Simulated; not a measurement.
**ZnCdS2: candidate structures**

Which of 2 starting structures gives the lowest energy for ZnCdS2? Each is relaxed alike.

Method: DFT PBE, scalar-relativistic, plane waves, PAW.

## (1) Starting point

The structure is tetragonal, space group P-4m2 (No. 115). The conventional cell has a = 3.954 Å, b = 3.954 Å, c = 5.719 Å, α = 90.00°, β = 90.00°, γ = 90.00°. Around Zn (site symmetry -4m2) lie 4 S at 2.35 Å. Cd (site symmetry -4m2) has 4 S at 2.53 Å in its first shell of neighbours. S (site symmetry 2mm) is surrounded by 2 Zn at 2.35 Å and 2 Cd at 2.53 Å.

Coordinates:

```xyz
4
Lattice="3.9544 0.0000 0.0000 0.0000 3.9544 0.0000 0.0000 0.0000 5.7191" Properties=species:S:1:pos:R:3 pbc="T T T"
Zn    0.0000    0.0000    2.8596
Cd    1.9772    1.9772    0.0000
S     1.9772    0.0000    1.5809
S     0.0000    1.9772    4.1382
```

This is candidate A: structure listed in a database for this formula (P-4m2, No. 115).

## (2) Probe: one point at the start (candidate A)

File input.yaml:

```yaml
crystal:
  lattice:
    - [3.95435425, 0.0, 0.0]
    - [0.0, 3.95435425, 0.0]
    - [0.0, 0.0, 5.71911689]
  atoms:
    - { symbol: Zn, position: [0.0, 0.0, 0.5] }
    - { symbol: Cd, position: [0.5, 0.5, 0.0] }
    - { symbol: S, position: [0.5, 0.0, 0.27642094] }
    - { symbol: S, position: [0.0, 0.5, 0.72357906] }
basis:
  ecutwfc: 420
kpoints:
  mp_grid: { grid: [4, 4, 4] }
hamiltonian:
  xc: pbe
scf:
  occupations: { method: gaussian, width: 0.1 }
  lower_state_search: "off"
output:
  forces: true
  stress: true
  eigenvalues: true
```

Started as:

```sh
> dft run input.yaml --threads 1 --pin off --max-ram 2560MiB --backend cpu --events-out ev --progress --plain --runs-dir out
```

Standard output, cut to the lines that bear on the results:

```text
[...]
SCF converged after 6 iterations
Free energy (F): -13380.457150 eV
[...]
E sigma→0 (E₀):  -13380.457150 eV
Fermi energy:    7.127270 eV
[...]
--- Forces (eV/Å), atoms counted from 1 ---
  atom   1  Zn    -0.00000000     0.00000000     0.00000000
  atom   2  Cd    -0.00000000     0.00000000     0.00000000
  atom   3  S      0.00000000     0.00000000    -0.06197939
  atom   4  S      0.00000000     0.00000000     0.06197939
[...]
--- Stress (GPa, compression-positive) ---
        1.811307       0.000000      -0.000000
        0.000000       1.811307       0.000000
       -0.000000       0.000000       1.441009
  P = ⅓ Tr σ = 1.6879 GPa (16.879 kbar)
--- Band table (eV; the first three rows and the last of 18) ---
  k-point 0: bands = ["-94.9798", "-56.0619", "-56.0619", "-56.0325", "-6.3286", "-5.4204", "-1.2187", "-1.2187", "-1.1013", "-1.0614", "-0.8733", "0.2842", "0.2842", "0.3649", "0.5634", "0.6247", "2.0747", "4.3483", "4.3483", "6.2277", "6.4115", "6.4115", "7.8382", "10.0135", "10.6052", "12.8745"]
[...]
```

It took 4.2 s on 1 thread of Arm Neoverse V1, shared host; peak memory 0.32 GiB.

The probe gives pressure 1.7 GPa, largest force 0.06 eV/Å, gap on this mesh 1.43 eV. By this gap the next run takes a mesh of 8×8×6 and a smearing of 0.02 eV.

## (3) Full relaxation (candidate A)

Edit input.yaml of step 2 so:

```diff
@@ -13,3 +13,3 @@
 kpoints:
-  mp_grid: { grid: [4, 4, 4] }
+  mp_grid: { grid: [8, 8, 6] }
 hamiltonian:
@@ -17,4 +17,3 @@
 scf:
-  occupations: { method: gaussian, width: 0.1 }
-  lower_state_search: "off"
+  occupations: { method: gaussian, width: 0.02 }
 output:
@@ -23 +22,6 @@
   eigenvalues: true
+relax:
+  adjacent_minimum: "off"
+  f_tol: 0.01
+  max_steps: 80
+  cell: { stress_tol: 0.05 }
```

Started as:

```sh
> dft run input.yaml --threads 1 --pin off --max-ram 2560MiB --backend cpu --events-out ev --progress --plain --runs-dir out
```

Standard output:

```text
Warning: RAYON_NUM_THREADS=1 ignored (pool sized by the plan → 1); use --threads N
Engine: dft, aarch64-unknown-linux-gnu
Pseudopotentials: kind: paw
Pseudopotential: Zn, paw, valence charge 12, recommended cutoff 420 eV (normal), Zn.paw
Pseudopotential: Cd, paw, valence charge 20, recommended cutoff 420 eV (normal), Cd.paw
Pseudopotential: S, paw, valence charge 6, recommended cutoff 420 eV (normal), S.paw
Functional definition: PBE
  parameter kappa = 0.804
  parameter beta = 0.06672455060314922
  exchange = pbe_x(kappa = kappa, mu = beta*pi^2/3)
  correlation = pbe_c(beta = beta)
Crystal: 4 atoms, lattice volume = 89.429 Å³
Basis set: ecut = 420 eV, 1779 PW (Γ), exchange–correlation on 54×54×80 points (8 copies of the dense FFT grid, shifted against one another)
Bands: 27, of which v1, the nominal top of the filled ones, is band 22 counted from 1 (21 counted from 0)
Symmetry: 8 space group operations
Space group: P-4m2 (ITA 115), of the structure as read, at distance tolerance 4.5e-5 Å
k-points: 60 of 384 (time reversal used)
Non-local potential: Zn, projectors of the file, l = 0: 2, l = 1: 2, l = 2: 3, l = 3: 1
Non-local potential: Cd, projectors of the file, l = 0: 3, l = 1: 2, l = 2: 2, l = 3: 1
Non-local potential: S, projectors of the file, l = 0: 2, l = 1: 2, l = 2: 2
PAW form: soft (Blöchl's): semilocal exchange-correlation on the pseudo side does not see the compensation charge
PAW one-centre angular grid: Zn, 590 points (default); XC on 64 Gauss nodes
PAW one-centre angular grid: Cd, 590 points (default); XC on 64 Gauss nodes
PAW one-centre angular grid: S, 110 points (default); XC on 64 Gauss nodes
Initial density: superposition of atomic densities (neutral atoms: chi_scale 0, normalization atom), corrected by the library's trained network
Initial wavefunctions: pseudopotential atomic-orbital guess
Functional: x = pbe(κ = 0.804, μ = 0.2195149727645171), c = pbe(β = 0.06672455060314922)
SCF iter   1: F=—  HF=-13380.482652 eV  |F-HF|=—  |Δ(HF+E_count)|=         —  Δρ=6.06e-4  dr2=4.32e-4  ethr=1.77e-3  ⟨swp⟩=6.2  Hψ=7146  notcnv=0
preconditioner: auto → Resta (q_TF=auto, 2.424 Å⁻¹)  ε∞=5.5  [insulator: Δε(μ)=1.426 eV  Ē_g=11.138 eV  σ=0.020 eV  W_gap=1.00  n_scr=20 (ndim 8)  ℏωp=23.6 eV  f_vac=0.079  D(μ)=0.00/eV (n_scr^D=0)  ε∞_Penn≈5.5]
SCF iter   2: F=—  HF=-13380.483745 eV  |F-HF|=—  |Δ(HF+E_count)|=   1.09e-3  Δρ=4.09e-4  dr2=1.52e-4  ethr=9.83e-7  ⟨swp⟩=2.8  Hψ=3615  notcnv=0  defer=2
SCF iter   3: F=—  HF=-13380.483807 eV  |F-HF|=—  |Δ(HF+E_count)|=   6.17e-5  Δρ=1.67e-4  dr2=2.20e-5  ethr=3.46e-7  ⟨swp⟩=2.0  Hψ=2378  notcnv=0  defer=2
SCF iter   4: F=—  HF=-13380.483897 eV  |F-HF|=—  |Δ(HF+E_count)|=   9.05e-5  Δρ=7.59e-5  dr2=4.57e-6  ethr=4.99e-8  ⟨swp⟩=2.0  Hψ=2492  notcnv=0  defer=2
SCF iter   5: F=—  HF=-13380.483898 eV  |F-HF|=—  |Δ(HF+E_count)|=   6.93e-7  Δρ=3.54e-5  dr2=1.25e-6  ethr=1.04e-8  ⟨swp⟩=2.0  Hψ=2178  notcnv=0  defer=2
SCF iter   6: F=—  HF=-13380.483900 eV  |F-HF|=—  |Δ(HF+E_count)|=   1.55e-6  Δρ=1.05e-5  dr2=1.39e-7  ethr=2.85e-9  ⟨swp⟩=2.0  Hψ=2535  notcnv=0  defer=2
SCF iter   7: F=-13380.483900 eV  HF=-13380.483900 eV  |F-HF|=1.12e-8  |Δ(HF+E_count)|=   1.70e-7  Δρ=3.92e-6  dr2=1.39e-8  ethr=2.27e-10  ⟨swp⟩=7.1  Hψ=7142  notcnv=0
SCF 1 converged in 7 iterations: F = -13380.483900 eV  dr2 = 1.39e-8
relax step   1: F+E_penalty+E_count = -13380.48389971 eV  Δ(F+E_penalty+E_count) = +0.000e0 eV  max|allowed force component| = 6.587e-2 eV/Å  Δτ_max = 0.0000 Å  P = +1.623 GPa  Ω = 89.429 Å³  (7 SCF iters, dr2 threshold 1.00e-7 eV, accepted)
Crystal: 4 atoms, lattice volume = 91.138 Å³
Basis set: ecut = 420 eV, 1803 PW (Γ), exchange–correlation on 54×54×80 points (8 copies of the dense FFT grid, shifted against one another)
Initial density: handed on by an earlier stage of this run
Initial wavefunctions: those handed on with the density
iter 1 solved again at ethr=1.02e-6 eV; its pass at ethr=3.10e-3 eV (dr2=4.49e-4 eV) is discarded
SCF iter   1: F=—  HF=-13380.493962 eV  |F-HF|=—  |Δ(HF+E_count)|=         —  Δρ=6.77e-4  dr2=4.54e-4  ethr=1.02e-6  ⟨swp⟩=2.0  Hψ=8229  notcnv=0
preconditioner: auto → Resta (q_TF=auto, 2.416 Å⁻¹)  ε∞=5.5  [insulator: Δε(μ)=1.374 eV  Ē_g=11.055 eV  σ=0.020 eV  W_gap=1.00  n_scr=20 (ndim 8)  ℏωp=23.3 eV  f_vac=0.087  D(μ)=0.00/eV (n_scr^D=0)  ε∞_Penn≈5.5]
SCF iter   2: F=—  HF=-13380.493889 eV  |F-HF|=—  |Δ(HF+E_count)|=   7.26e-5  Δρ=3.29e-4  dr2=1.39e-4  ethr=1.02e-6  ⟨swp⟩=2.5  Hψ=2614  notcnv=0
SCF iter   3: F=—  HF=-13380.493997 eV  |F-HF|=—  |Δ(HF+E_count)|=   1.08e-4  Δρ=2.58e-4  dr2=3.99e-5  ethr=3.15e-7  ⟨swp⟩=2.0  Hψ=2279  notcnv=0
SCF iter   4: F=—  HF=-13380.493988 eV  |F-HF|=—  |Δ(HF+E_count)|=   9.64e-6  Δρ=6.81e-5  dr2=5.99e-6  ethr=9.06e-8  ⟨swp⟩=2.0  Hψ=2265  notcnv=0
SCF iter   5: F=—  HF=-13380.493994 eV  |F-HF|=—  |Δ(HF+E_count)|=   5.78e-6  Δρ=2.30e-5  dr2=5.12e-7  ethr=1.36e-8  ⟨swp⟩=2.0  Hψ=2506  notcnv=0
SCF iter   6: F=-13380.493995 eV  HF=-13380.493995 eV  |F-HF|=3.90e-8  |Δ(HF+E_count)|=   1.20e-6  Δρ=5.54e-6  dr2=1.95e-8  ethr=9.09e-10  ⟨swp⟩=5.7  Hψ=7102  notcnv=0
SCF 2 converged in 6 iterations: F = -13380.493995 eV  dr2 = 1.95e-8
relax step   2: F+E_penalty+E_count = -13380.49399485 eV  Δ(F+E_penalty+E_count) = -1.010e-2 eV  max|allowed force component| = 8.246e-2 eV/Å  Δτ_max = 0.0008 Å  P = +0.391 GPa  Ω = 91.138 Å³  energy of the carried Pulay correction = -5.212e-4 eV  (6 SCF iters, dr2 threshold 4.00e-7 eV, accepted)
Crystal: 4 atoms, lattice volume = 91.727 Å³
Basis set: ecut = 420 eV, 1819 PW (Γ), exchange–correlation on 54×54×80 points (8 copies of the dense FFT grid, shifted against one another)
iter 1 solved again at ethr=5.74e-7 eV; its pass at ethr=3.10e-3 eV (dr2=2.53e-4 eV) is discarded
SCF iter   1: F=—  HF=-13380.495233 eV  |F-HF|=—  |Δ(HF+E_count)|=         —  Δρ=4.89e-4  dr2=1.41e-4  ethr=5.74e-7  ⟨swp⟩=2.1  Hψ=8193  notcnv=0
preconditioner: auto → Resta (q_TF=auto, 2.414 Å⁻¹)  ε∞=5.4  [insulator: Δε(μ)=1.364 eV  Ē_g=11.031 eV  σ=0.020 eV  W_gap=1.00  n_scr=20 (ndim 8)  ℏωp=23.3 eV  f_vac=0.086  D(μ)=0.00/eV (n_scr^D=0)  ε∞_Penn≈5.4]
SCF iter   2: F=—  HF=-13380.495326 eV  |F-HF|=—  |Δ(HF+E_count)|=   9.30e-5  Δρ=2.26e-4  dr2=3.86e-5  ethr=3.20e-7  ⟨swp⟩=2.0  Hψ=1920  notcnv=0
SCF iter   3: F=—  HF=-13380.495330 eV  |F-HF|=—  |Δ(HF+E_count)|=   3.28e-6  Δρ=1.66e-4  dr2=1.47e-5  ethr=8.77e-8  ⟨swp⟩=2.0  Hψ=2273  notcnv=0
SCF iter   4: F=—  HF=-13380.495325 eV  |F-HF|=—  |Δ(HF+E_count)|=   4.99e-6  Δρ=2.84e-5  dr2=9.95e-7  ethr=3.33e-8  ⟨swp⟩=2.0  Hψ=2254  notcnv=0
SCF iter   5: F=-13380.495326 eV  HF=-13380.495325 eV  |F-HF|=1.41e-7  |Δ(HF+E_count)|=   9.48e-7  Δρ=1.18e-5  dr2=1.34e-7  ethr=9.09e-10  ⟨swp⟩=5.0  Hψ=6983  notcnv=0
SCF 3 converged in 5 iterations: F = -13380.495326 eV  dr2 = 1.34e-7
relax step   3: F+E_penalty+E_count = -13380.49532561 eV  Δ(F+E_penalty+E_count) = -1.331e-3 eV  max|allowed force component| = 4.582e-3 eV/Å  Δτ_max = 0.0088 Å  P = +0.015 GPa  Ω = 91.727 Å³  energy of the carried Pulay correction = -6.985e-4 eV  (5 SCF iters, dr2 threshold 4.00e-7 eV, accepted)
Initial wavefunctions: pseudopotential atomic-orbital guess (no wavefunctions were taken with the density)
iter 1 solved again at ethr=1.34e-7 eV; its pass at ethr=3.10e-3 eV (dr2=5.91e-5 eV) is discarded
SCF iter   1: F=—  HF=-13380.494823 eV  |F-HF|=—  |Δ(HF+E_count)|=         —  Δρ=2.08e-4  dr2=1.21e-6  ethr=1.34e-7  ⟨swp⟩=3.0  Hψ=11567  notcnv=0
preconditioner: auto → Resta (q_TF=auto, 2.414 Å⁻¹)  ε∞=5.4  [insulator: Δε(μ)=1.366 eV  Ē_g=11.030 eV  σ=0.020 eV  W_gap=1.00  n_scr=20 (ndim 8)  ℏωp=23.3 eV  f_vac=0.086  D(μ)=0.00/eV (n_scr^D=0)  ε∞_Penn≈5.4]
SCF iter   2: F=—  HF=-13380.495734 eV  |F-HF|=—  |Δ(HF+E_count)|=   9.11e-4  Δρ=1.11e-4  dr2=9.40e-7  ethr=2.76e-9  ⟨swp⟩=2.0  Hψ=2623  notcnv=0
SCF iter   3: F=—  HF=-13380.495974 eV  |F-HF|=—  |Δ(HF+E_count)|=   2.39e-4  Δρ=4.24e-5  dr2=8.32e-8  ethr=2.14e-9  ⟨swp⟩=2.0  Hψ=2199  notcnv=0
SCF iter   4: F=—  HF=-13380.496019 eV  |F-HF|=—  |Δ(HF+E_count)|=   4.53e-5  Δρ=3.21e-6  dr2=1.00e-8  ethr=1.89e-10  ⟨swp⟩=2.0  Hψ=2676  notcnv=0
SCF iter   5: F=—  HF=-13380.496019 eV  |F-HF|=—  |Δ(HF+E_count)|=   2.94e-8  Δρ=1.58e-6  dr2=3.48e-9  ethr=2.28e-11  ⟨swp⟩=2.0  Hψ=2520  notcnv=0
SCF iter   6: F=—  HF=-13380.496019 eV  |F-HF|=—  |Δ(HF+E_count)|=   5.49e-9  Δρ=5.37e-7  dr2=4.90e-10  ethr=7.90e-12  ⟨swp⟩=2.0  Hψ=2661  notcnv=0
SCF iter   7: F=-13380.496019 eV  HF=-13380.496019 eV  |F-HF|=4.00e-11  |Δ(HF+E_count)|=   1.91e-9  Δρ=2.60e-7  dr2=3.62e-11  ethr=1.00e-12  ⟨swp⟩=3.0  Hψ=6258  notcnv=0
SCF 4 converged in 7 iterations: F = -13380.496019 eV  dr2 = 3.62e-11
relax step   4: F+E_penalty+E_count = -13380.49601887 eV  Δ(F+E_penalty+E_count) = -6.933e-4 eV  max|allowed force component| = 4.704e-3 eV/Å  Δτ_max = 0.0000 Å  P = +0.014 GPa  Ω = 91.727 Å³  stress off target by 2.77e-2 GPa  SCF on the basis re-selected at this cell (its energy is not comparable with the rows above)  (7 SCF iters)
basis re-selected at this cell: Δ(F+E_penalty+E_count) = -6.933e-4 eV, ΔP = -0.002 GPa vs the last step (what re-selecting the basis moved, of the pressure what is left beyond the Pulay correction that the steps carried, after the strain that the cell walked since its last selection, with what the two solves' SCF thresholds leave and, on support functions, any second-order correction that the steps lacked; it is no measure of the basis error at this ecutwfc). This SCF's stress stands 2.77e-2 GPa from its target on what of the cell is left free (relax.cell.stress_tol is 5.00e-2 GPa) and its largest allowed force component is 4.70e-3 eV/Å (relax.f_tol is 1.00e-2 eV/Å): within both
SCF converged after 7 iterations
Free energy (F): -13380.496019 eV
Harris-Foulkes:  -13380.496019 eV  (|F-HF|=4.00e-11)
Internal energy: -13380.496019 eV  (E = F + TS)
E sigma→0 (E₀):  -13380.496019 eV
Fermi energy:    6.739649 eV
--- Per-component energies (eV) ---
  E_band       = -516.705010
  E_kinetic    = 848.552335
  E_local      = -6157.621100  (includes V_loc(G=0)·N_el)
  E_nonlocal   = 705.411271
  E_hartree    = 2741.649343
  E_xc         = -507.393954
  E_vxc        = -447.456928  (∫ρ·V_xc dr)
  E_paw        = -7112.987327  (= ΣΔE_a)
  E_vpaw       = -948.888627  (= ΣTr[D̂ρ^β])
  E_aug_tail   = -0.000329  (compensation charges beyond the density's cutoff)
  E_ewald      = -3898.106258
  E_smearing   = -0.000000  (= −TS)
  E_closure    = -0.000000  (closes the sum)
  Σ components = -13380.496019   (vs F -13380.496019, Δ=0.00e0)
--- Forces (eV/Å), atoms counted from 1 ---
  atom   1  Zn     0.00000000     0.00000000    -0.00000000
  atom   2  Cd     0.00000000     0.00000000    -0.00000000
  atom   3  S     -0.00000000    -0.00000000     0.00470380
  atom   4  S     -0.00000000    -0.00000000    -0.00470380
  max |Σ_I F_I| component: 5.03e-17 eV/Å
--- Stress (GPa, compression-positive) ---
        0.027657       0.000000       0.000000
        0.000000       0.027657       0.000000
        0.000000       0.000000      -0.014688
  P = ⅓ Tr σ = 0.0135 GPa (0.135 kbar)
--- Band table (eV; the first three rows and the last of 60) ---
  k-point 0: bands = ["-95.2676", "-56.3488", "-56.3488", "-56.3206", "-6.5133", "-5.6580", "-1.4850", "-1.4850", "-1.3616", "-1.3296", "-1.1593", "0.0257", "0.0257", "0.1107", "0.2875", "0.3424", "1.8513", "4.0807", "4.0807", "5.9025", "6.0567", "6.0567", "7.4224", "9.6934", "10.2223", "12.5351", "12.5362"]
  k-point 1: bands = ["-95.2676", "-56.3488", "-56.3488", "-56.3205", "-6.4690", "-5.7088", "-1.4851", "-1.4851", "-1.4128", "-1.3124", "-1.1591", "0.0179", "0.0179", "0.0813", "0.2485", "0.3421", "2.1176", "4.1838", "4.1838", "5.3476", "5.9046", "5.9046", "8.0373", "9.7894", "10.2661", "12.2184", "12.7666"]
  k-point 2: bands = ["-95.2676", "-56.3488", "-56.3488", "-56.3205", "-6.3552", "-5.8359", "-1.4887", "-1.4854", "-1.4854", "-1.3018", "-1.1587", "0.0025", "0.0025", "0.0178", "0.2139", "0.3417", "2.7546", "4.4513", "4.4595", "4.4595", "5.5367", "5.5367", "9.0500", "10.0351", "10.3351", "11.5318", "13.3831"]
  k-point 59: bands = ["-95.2676", "-56.3493", "-56.3493", "-56.3205", "-5.6765", "-5.6765", "-1.3877", "-1.2637", "-1.2043", "-1.0922", "-1.0922", "0.1351", "0.1370", "0.2811", "0.4623", "0.4623", "1.4494", "2.5117", "3.6119", "3.7009", "3.7009", "3.7808", "11.3517", "11.5640", "11.5640", "11.7600", "13.2767"]
--- Relaxed structure (3 steps of the walk, 3 accepted, 1 SCFs on fresh bases) ---
  F+E_penalty+E_count = -13380.49601887 eV   max|allowed force component| = 4.704e-3 eV/Å   (the final SCF, on the basis selected at the relaxed cell)
  cell:  # Å, volume = 91.7269 Å³
    - [3.9940602419051348, 0.0, 1.1580614324884414e-32]
    - [0.0, 3.9940602419051348, 0.0]
    - [1.6748850202791616e-32, 0.0, 5.74999466776569]
  atoms:
    - { symbol: Zn, position: [-1.9253312500785158e-34, 0.0, 0.5] }
    - { symbol: Cd, position: [0.49999999999999994, 0.49999999999999994, 1.7105694144590052e-49] }
    - { symbol: S, position: [0.49999999999999994, 0.0, 0.27503438210517095] }
    - { symbol: S, position: [-1.9489222653956832e-33, 0.49999999999999994, 0.7249656178948292] }
```

Run time: 73 s. Hardware: 1 thread of Arm Neoverse V1, shared host; peak memory 0.41 GiB.

The steps of the relaxation:

| step | energy from step 1 (eV/cell) | largest force component (eV/Å) | pressure (GPa) | volume (Å³) |
| --- | --- | --- | --- | --- |
| 1 | 0.0000 | 0.0659 | 1.62 | 89.43 |
| 2 | -0.0101 | 0.0825 | 0.39 | 91.14 |
| 3 | -0.0114 | 0.0046 | 0.02 | 91.73 |
| 4 | -0.0121 | 0.0047 | 0.01 | 91.73 |

Step 1 is the start. Step 4 repeats the geometry before it on a plane-wave basis chosen anew for that cell, so its energy need not be comparable with the rows above.

|  | before | after | change |
| --- | --- | --- | --- |
| a (Å) | 3.954 | 3.994 | +1.0 % |
| b (Å) | 3.954 | 3.994 | +1.0 % |
| c (Å) | 5.719 | 5.750 | +0.5 % |
| volume (Å³/atom) | 22.36 | 22.93 | +2.6 % |
| shortest distance (Å) | 2.355 | 2.379 | +1.1 % |
| space group (0.01 Å) | P-4m2 | P-4m2 | same |

The run keeps the 8 symmetry operations of the start, so it could not have lowered the symmetry.

## (4) A run with other settings

File input.yaml:

```yaml
crystal:
  lattice:
    - [3.19524819, 0.0, 0.0]
    - [0.0, 3.19524819, 0.0]
    - [0.0, 0.0, 4.59999573]
  atoms:
    - { symbol: Zn, position: [0.0, 0.0, 0.5] }
    - { symbol: Cd, position: [0.5, 0.5, 0.0] }
    - { symbol: S, position: [0.5, 0.0, 0.2750343821] }
    - { symbol: S, position: [0.0, 0.5, 0.7249656179] }
basis:
  ecutwfc: 420
kpoints:
  mp_grid: { grid: [8, 8, 6] }
hamiltonian:
  xc: pbe
scf:
  occupations: { method: gaussian, width: 0.02 }
  max_iter: 75
output:
  forces: true
  eigenvalues: true
  stress: true
```

Started as:

```sh
> dft run input.yaml --threads 1 --pin off --max-ram 2560MiB --backend cpu --events-out ev --progress --plain --runs-dir out
```

Standard output, cut to the lines that bear on the results:

```text
Warning: RAYON_NUM_THREADS=1 ignored (pool sized by the plan → 1); use --threads N
[...]
[... 5 set-up lines as earlier in the session ...]
[...]
Crystal: 4 atoms, lattice volume = 46.964 Å³
Basis set: ecut = 420 eV, 919 PW (Γ), exchange–correlation on 48×48×64 points (8 copies of the dense FFT grid, shifted against one another)
Bands: 27, of which v1, the nominal top of the filled ones, is band 22 counted from 1 (21 counted from 0)
[... 1 set-up line as earlier in the session ...]
Space group: P-4m2 (ITA 115), of the structure as read, at distance tolerance 3.6e-5 Å
k-points: 60 of 384 (time reversal used)
[...]
SCF iter   1: F=—  HF=-13366.628318 eV  |F-HF|=—  |Δ(HF+E_count)|=         —  Δρ=3.88e-3  dr2=1.26e-2  ethr=1.77e-3  ⟨swp⟩=7.0  Hψ=8053  notcnv=0
[...]
SCF iter   7: F=-13366.614881 eV  HF=-13366.614881 eV  |F-HF|=3.43e-9  |Δ(HF+E_count)|=   3.55e-7  Δρ=4.71e-6  dr2=4.40e-9  ethr=2.27e-10  ⟨swp⟩=8.1  Hψ=7328  notcnv=0
[...]
SCF converged after 7 iterations
Free energy (F): -13366.614881 eV
[...]
E sigma→0 (E₀):  -13366.614881 eV
Fermi energy:    20.056782 eV
[...]
--- Forces (eV/Å), atoms counted from 1 ---
  atom   1  Zn     0.00000000    -0.00000000     0.00000000
  atom   2  Cd     0.00000000    -0.00000000    -0.00000000
  atom   3  S      0.00000000     0.00000000     1.54942677
  atom   4  S      0.00000000     0.00000000    -1.54942677
[...]
--- Stress (GPa, compression-positive) ---
      180.882770       0.000000       0.000000
        0.000000     180.882770       0.000000
        0.000000       0.000000     186.766861
  P = ⅓ Tr σ = 182.8441 GPa (1828.441 kbar)
--- Band table (eV; the first three rows and the last of 60) ---
[... band rows left out ...]
[...]
```

It took 9.1 s on 1 thread of Arm Neoverse V1, shared host; peak memory 0.36 GiB.

## (5) Checking the result

The program finished normally. It gives a pressure of 183 GPa, far from the sound run.

The structure is squeezed far below its natural size. The shortest distance in the input is 1.90 Å, between atoms 1 (Zn) and 3 (S).

What to do: use the intended lattice or bond lengths.

```csv
run,ending,energy change,pressure (GPa),gap (eV),force (eV/Å),cycles,time
step 3,converged,0,0.0,1.37,0.00,-,73 s
altered,converged,+3.47 eV/atom,182.8,1.58,1.55,7,9.1 s
```

Changing the structure moves the energy by +3.47 eV/atom, and the pressure goes from 0.0 to 182.8 GPa, the gap on the mesh goes from 1.37 to 1.58 eV and the largest force goes from 0.00 to 1.55 eV/Å.

## (6) Candidate B: structure listed in a database for this formula (P3m1, No. 156)

The structure is trigonal, space group P3m1 (No. 156). The conventional cell has a = 4.011 Å, b = 4.011 Å, c = 6.631 Å, α = 90.00°, β = 90.00°, γ = 120.00°. Zn (site symmetry 3m) has 4 S at 2.35 to 2.42 Å in its first shell of neighbours. Cd (site symmetry 3m) is surrounded by 4 S at 2.52 to 2.56 Å. S (site symmetry 3m) is surrounded by 3 Zn at 2.42 Å and 1 Cd at 2.56 Å. Around S (site symmetry 3m) lie 1 Zn at 2.35 Å and 3 Cd at 2.52 Å.

```
Zn Cd S
1.0
     4.01080    0.00000    0.00000
    -2.00540    3.47346    0.00000
     0.00000    0.00000    6.63060
Zn Cd S
1 1 2
Cartesian
  0.0000 0.0000 6.6290
  0.0000 2.3156 3.3526
  0.0000 2.3156 5.9146
  0.0000 0.0000 2.3512
```

(Part 1 of 2 ends here.)
